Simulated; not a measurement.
A surface is cut from this relaxed crystal of Si:

```yaml
crystal:
  lattice:
    - [0.00000, -2.71650, -2.71650]
    - [2.71650, 0.00000, -2.71650]
    - [2.71650, -2.71650, 0.00000]
  atoms:
    - { symbol: Si, position: [0.00000, 0.00000, 0.00000] }
    - { symbol: Si, position: [0.75000, 0.75000, 0.75000] }
```

Miller indices refer to the conventional cell of Fd-3m (No. 227), a = 5.433 Å, b = 5.433 Å, c = 5.433 Å, α = 90.00°, β = 90.00°, γ = 90.00°. The bulk's gap is 0.46 eV.

The (100) slab of 9 planes, 10.9 Å thick with 15 Å of vacuum as cut; outer planes Si (top) and Si (bottom).

Computed with DFT PBEsol, scalar-relativistic, plane waves, PAW. Plane waves to 420 eV, a k mesh through Γ of 9×9×1 on the computed 9-atom cell and Gaussian smearing (0.05 eV); no spin polarisation. A dipole correction removes the field between periodic images along c.

This cut of an insulator is polar or leaves open shells, so the slab is metallic here; real surfaces compensate by reconstruction or adsorbates.

With the atoms at the bulk's places:

```
Surface energy (mean of both faces) : 2.29 J/m²
Gap of the slab on the mesh         : none (metal or semimetal)
Work function                       : 5.39 eV
```

(1) What changes when all atoms relax within this surface cell and its symmetry?

Gaps are read on the k points sampled, so a band crossing between them can be missed.

## Answers

(1) The energy falls by 0.001 J/m² a face, and the largest move is 0.03 Å.

```
Surface energy (mean of both faces) : 2.29 J/m²
Gap of the slab on the mesh         : none (metal or semimetal)
Work function                       : 5.39 eV
```

```csv
plane (bottom to top),atoms,"spacing to next, bulk (Å)",relaxed (Å),change (%)
1,Si,1.358,1.343,-1.1
2,Si,1.358,1.352,-0.5
3,Si,1.358,1.350,-0.6
4,Si,1.358,1.358,-0.1
5,Si,1.358,1.358,-0.1
6,Si,1.358,1.350,-0.6
7,Si,1.358,1.352,-0.5
8,Si,1.358,1.343,-1.1
9,Si,,,
```

Wall-clock times, where recorded: PBEsol cell relaxation (2 atoms), 5 s; PBEsol single point (2 runs, 2 to 9 atoms), 3.1 to 20 s each; PBEsol relaxation (9 atoms), 39 s. They ran on one thread of Intel Xeon 6975P-C (Granite Rapids) or Intel Xeon Platinum 8259CL (Skylake/Cascade Lake). Launch command: `dft run input.yaml --threads 1 --pin off --max-ram 2560MiB --backend cpu --events-out ev --progress --plain --runs-dir out`. This isn't a like-for-like benchmark. The hosts were shared with other jobs. The program was a development build.
